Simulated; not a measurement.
## LaAs, space group Fm-3m: a comparison of functionals at one structure, step by step

Computed with an electronic-structure code through its Python package.

At the Python prompt:
```pycon
>>> from dataclasses import dataclass
>>> import dft as az
>>> @dataclass(frozen=True)
... class Options:
...     kgrid: tuple[int, ...] = (7, 7, 7)
...     smearing: str = "fermi_dirac"
...     sigma: float = 0.1
...
>>> settings = Options()
>>> system = (
...     az.Lattice.from_parameters(4.349414, 4.349414, 4.349414, alpha=60.0, beta=60.0, gamma=60.0)
...     .atom("La", (0.5, 0.5, 0.5))
...     .atom("As", (0.0, 0.0, 0.0))
... )
>>> calculation = system.calculation()
>>> calculation = calculation.pseudopotentials("paw")
>>> calculation = calculation.basis(41 * az.Ry).kpoints(*settings.kgrid)
>>> calculation = calculation.occupations(settings.smearing, width=settings.sigma).forces()
>>> calculation = calculation.stress()
>>> rows = []
>>> for value in ["revpbe", "rpbe", "blyp"]:
...     data = calculation.functional(value).run(threads=1, backend="cpu").report
...     rows.append((value, data["free_energy_ev"] / len(data["lattice"]["sites"]), data["n_iterations"], sum(data["stress_gpa"][i][i] for i in range(3)) / 3, max(abs(f) for row in data["forces_ev_ang"] for f in row), data["n_kpoints"]))
...

>>> print("  functional   F/atom (eV)    iterations       P (GPa)  max force (eV/A)      k-points")
  functional   F/atom (eV)    iterations       P (GPa)  max force (eV/A)      k-points
>>> for row in rows:
...     print(f"{str(row[0]):>12s}  {row[1]:12.5f}  {row[2]:12d}  {row[3]:12.3f}  {row[4]:16.4f}  {row[5]:12d}")
...
      revpbe   -5560.19893             6         2.652            0.0000            20
        rpbe   -5562.43190             6         3.119            0.0000            20
        blyp   -5569.46897             7         4.991            0.0000            20
```

From lowest to highest: revPBE (2.7 GPa), RPBE (3.1 GPa) and BLYP (5.0 GPa). At a fixed cell a lower pressure usually means a smaller equilibrium volume, so revPBE prefers the smallest cell and BLYP the largest.

Caveats:
- BLYP can be off by several per cent in the lattices of metals, and by several GPa in the pressure at a fixed cell.
- Forces vanish by symmetry here and test nothing.
- Pressure is positive in compression.
- The structure is a deposited one; some such entries were measured under pressure or heat, so a shift against it needn't be the functional's error alone.
- Total energies of different functionals can't be compared; pressures, moments and gaps at this one structure can.
- Finished in 6.5 s on 1 thread of Intel(R) Xeon(R) 6975P-C (Granite Rapids), on a shared host, peak memory 0.46 GiB.

(Lines on the test bed's own set-up are left out of the output.)
